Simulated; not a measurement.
NiS2:

```xyz
3
Lattice="1.6567 0.9565 6.1458 -1.6567 0.9565 6.1458 0.0000 -1.9130 6.1458" Properties=species:S:1:pos:R:3 pbc="T T T"
Ni    0.0000    0.0000    0.0000
S     0.0000    0.0000    7.3259
S     0.0000    0.0000   11.1116
```

Measurements of this composition are mostly on another form, of space group No. 205.

Base run:

```yaml
Program: an electronic-structure code
Functional: PBE
Potentials_or_basis: built-in PAW
Cutoff: "420 eV (not typed: the program's choice for these potentials)"
k_mesh: 8 × 8 × 8
Occupations: fermi-dirac, width 0.05 eV
Spin: collinear spin, ferromagnetic start
Starting_moments: "[1.0, 0.0, 0.0] μB"
Fixed_moment: 1 μB
```

Its results: pressure 2.8 GPa; site moments Ni +0.33; S +0.21 μB; largest force 0.422 eV/Å.

**Question.** After a change of settings the same cell gave: pressure 3.3 GPa; site moments Ni +0.41; S +0.25 μB; largest force 0.522 eV/Å. Which change was it?
A. fixed moment from 1 μB to 0.5 μB; moments at the start from [1.0, 0.0, 0.0] to [0.5, 0.0, 0.0]
B. fixed moment from 1 μB to 0.2 μB; moments at the start from [1.0, 0.0, 0.0] to [0.2, 0.0, 0.0]
C. fixed moment from 1 μB to 0.8 μB; moments at the start from [1.0, 0.0, 0.0] to [0.8, 0.0, 0.0]
D. fixed moment from 1 μB to 1.2 μB; moments at the start from [1.0, 0.0, 0.0] to [1.2, 0.0, 0.0]

**Answer.** D.

Caveats: the total moment is fixed, so each spin has its own Fermi level; a cell with one magnetic atom can't hold antiferromagnetic order, which such compounds often take; the thresholds are loose for stress.

Time and hardware: 7 timed runs behind this (PBE single point; inputs of 3 atoms) took 5.7 to 11 s of wall time each (median 6.8 s), on 2 threads of Arm Neoverse V1. Launch command: `dft run input.yaml --threads 2 --pin off --max-ram 5632MiB --backend cpu --events-out ev --progress --plain --runs-dir out`. The hosts were shared, and the program was a development build.
